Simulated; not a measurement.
Start of a relaxation, F put near a top Ti site (TiAl2, Cmmm (No. 65), (0 1 0) face):

```yaml
crystal:
  lattice:
    - [7.86654, 0.00000, 0.00000]
    - [0.00000, 8.01549, 0.00000]
    - [0.00000, 0.00000, 25.07474]
  atoms:
    - { symbol: Al, position: [0.25000, 0.00000, 0.33899] }
    - { symbol: Al, position: [0.25000, 0.50000, 0.33899] }
    - { symbol: Al, position: [0.75000, 0.00000, 0.33899] }
    - { symbol: Al, position: [0.75000, 0.50000, 0.33899] }
    - { symbol: Al, position: [0.50000, 0.25000, 0.33899] }
    - { symbol: Al, position: [0.50000, 0.75000, 0.33899] }
    - { symbol: Al, position: [0.00000, 0.25000, 0.33899] }
    - { symbol: Al, position: [0.00000, 0.75000, 0.33899] }
    - { symbol: Ti, position: [0.50000, 0.00000, 0.41458] }
    - { symbol: Ti, position: [0.50000, 0.50000, 0.41458] }
    - { symbol: Ti, position: [0.00000, 0.00000, 0.41458] }
    - { symbol: Ti, position: [0.00000, 0.50000, 0.41458] }
    - { symbol: Al, position: [0.75000, 0.25000, 0.42277] }
    - { symbol: Al, position: [0.75000, 0.75000, 0.42277] }
    - { symbol: Al, position: [0.25000, 0.25000, 0.42277] }
    - { symbol: Al, position: [0.25000, 0.75000, 0.42277] }
    - { symbol: Al, position: [0.50000, 0.25000, 0.49886] }
    - { symbol: Al, position: [0.50000, 0.75000, 0.49886] }
    - { symbol: Al, position: [0.00000, 0.25000, 0.49886] }
    - { symbol: Al, position: [0.00000, 0.75000, 0.49886] }
    - { symbol: Ti, position: [0.75000, 0.00000, 0.50560] }
    - { symbol: Ti, position: [0.75000, 0.50000, 0.50560] }
    - { symbol: Ti, position: [0.25000, 0.00000, 0.50560] }
    - { symbol: Ti, position: [0.25000, 0.50000, 0.50560] }
    - { symbol: Al, position: [0.50000, 0.00000, 0.58321] }
    - { symbol: Al, position: [0.50000, 0.50000, 0.58321] }
    - { symbol: Al, position: [0.00000, 0.00000, 0.58321] }
    - { symbol: Al, position: [0.00000, 0.50000, 0.58321] }
    - { symbol: Al, position: [0.75000, 0.25000, 0.58331] }
    - { symbol: Al, position: [0.75000, 0.75000, 0.58331] }
    - { symbol: Al, position: [0.25000, 0.25000, 0.58331] }
    - { symbol: Al, position: [0.25000, 0.75000, 0.58331] }
    - { symbol: F, position: [0.25763, 0.50437, 0.59288] }
```

Computed with an electronic-structure code, DFT PBE, scalar-relativistic, plane waves, PAW. Cutoff 420 eV; k points 4×4×1 on the computed 33-atom cell (Γ-centred); Gaussian smearing, width 0.10 eV; no spin polarisation. A dipole correction removes the field between periodic images along c.

Atoms 1, 2, 3, 4, 5, 6, 7, 8, 9, 10, 11, 12, 13, 14, 15, 16 (counted from 1) are held. The cell is fixed. Force threshold 0.02 eV/Å.

Q: Where does it end?

A: The energy falls by 3.421 eV in 16 steps, to:

```
CELL_PARAMETERS angstrom
7.86654 0.00000 0.00000
0.00000 8.01549 0.00000
0.00000 0.00000 25.07474
ATOMIC_POSITIONS crystal
Al 0.25000 0.00000 0.33899
Al 0.25000 0.50000 0.33899
Al 0.75000 0.00000 0.33899
Al 0.75000 0.50000 0.33899
Al 0.50000 0.25000 0.33899
Al 0.50000 0.75000 0.33899
Al 0.00000 0.25000 0.33899
Al 0.00000 0.75000 0.33899
Ti 0.50000 0.00000 0.41458
Ti 0.50000 0.50000 0.41458
Ti 0.00000 0.00000 0.41458
Ti 0.00000 0.50000 0.41458
Al 0.75000 0.25000 0.42277
Al 0.75000 0.75000 0.42277
Al 0.25000 0.25000 0.42277
Al 0.25000 0.75000 0.42277
Al 0.50015 0.25160 0.49694
Al 0.49953 0.74977 0.49994
Al 0.99982 0.25108 0.49863
Al 0.99956 0.75079 0.49629
Ti 0.75346 0.00204 0.50580
Ti 0.74773 0.50297 0.50721
Ti 0.25052 0.99903 0.50708
Ti 0.24916 0.50085 0.50441
Al 0.50346 0.02217 0.57995
Al 0.49434 0.49596 0.58347
Al 0.00252 0.00811 0.58426
Al 0.00122 0.49810 0.58227
Al 0.75451 0.25439 0.58387
Al 0.77206 0.75441 0.58012
Al 0.24857 0.25357 0.58269
Al 0.24206 0.74736 0.58292
F 0.40109 0.65493 0.63280
```

The end is the local minimum or symmetric point that this start leads to. The slab is only 6.1 Å thick, so the energy isn't converged with thickness.

Spin polarisation was left out, and a magnetic state may lie lower.

Cost: 1 run of about 32 core-minutes, on Intel Xeon 6975P-C (Granite Rapids) (shared hosts).